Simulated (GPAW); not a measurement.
InAs:

```
CELL_PARAMETERS angstrom
4.31140 0.00000 0.00000
-2.15570 3.73378 0.00000
0.00000 0.00000 7.08879
ATOMIC_POSITIONS crystal
In 0.33333 0.66667 0.00059
In 0.66667 0.33333 0.50059
As 0.33333 0.66667 0.37491
As 0.66667 0.33333 0.87491
```

Measurements of this composition are mostly on another form, of space group No. 216.

| Item | Value |
| --- | --- |
| Program | GPAW 26.7.0 |
| Task | relaxation of cell and atoms |
| Functional | TASK |
| Potentials or basis | GPAW PAW data sets (gpaw-data 1.2.1) |
| Cutoff | 600 eV |
| Basis | pw |
| k mesh | 5 × 5 × 3 |
| Occupations | fermi-dirac, width 0.05 eV |
| Spin | no spin polarisation |

At the start: pressure 3.2 GPa; volume 28.53 Å³/atom.

Q: How do energy, volume and symmetry change on relaxing?

A: Over 17 steps the energy falls by 16.0 meV/atom and the volume is 30.26 Å³/atom (+6.1 %); space group P6_3mc (No. 186, to 0.05 Å).

Step by step:
| step | energy change (eV) | largest force (eV/Å) | pressure (GPa) | volume (Å³) |
| --- | --- | --- | --- | --- |
| 1 | 0.0000 | 0.0127 | 3.17 | 114.11 |
| 2 | -0.0093 | 0.0088 | 2.90 | 114.60 |
| 3 | -0.0250 | 0.0020 | 2.41 | 115.53 |
| 4 | -0.0424 | 0.0059 | 1.75 | 116.85 |
| 5 | -0.0565 | 0.0128 | 1.00 | 118.48 |
| 6 | -0.0636 | 0.0159 | 0.23 | 120.28 |
| 7 | -0.0623 | 0.0080 | -0.49 | 122.14 |
| 8 | -0.0623 | 0.0078 | -0.48 | 122.12 |
| 9 | -0.0624 | 0.0072 | -0.47 | 122.08 |
| 10 | -0.0626 | 0.0065 | -0.44 | 122.02 |
| 11 | -0.0628 | 0.0055 | -0.41 | 121.93 |
| 12 | -0.0631 | 0.0044 | -0.38 | 121.83 |
| 13 | -0.0633 | 0.0032 | -0.33 | 121.72 |
| 14 | -0.0636 | 0.0019 | -0.28 | 121.59 |
| 15 | -0.0638 | 0.0005 | -0.22 | 121.43 |
| 16 | -0.0640 | 0.0010 | -0.15 | 121.24 |
| 17 | -0.0641 | 0.0022 | -0.07 | 121.02 |

Final structure:
```
In As
1.0
     4.39952    0.00000    0.00000
    -2.19976    3.81009    0.00000
     0.00000    0.00000    7.21985
In As
2 2
Cartesian
  0.0000 2.5401 0.0029
  2.1998 1.2700 3.6128
  0.0000 2.5401 2.7081
  2.1998 1.2700 6.3180
```

Caveat: the real-space grid changes only in steps as the cell moves; the PAW data sets were made with another functional, which shifts forces and pressure a little.

Cost: the TASK cell relaxation behind this (4 atoms in its input) needed 25 min (wall time) on one thread of Intel Xeon at 2.8 GHz (Skylake/Cascade Lake). The host was shared with other jobs, which can slow a run.
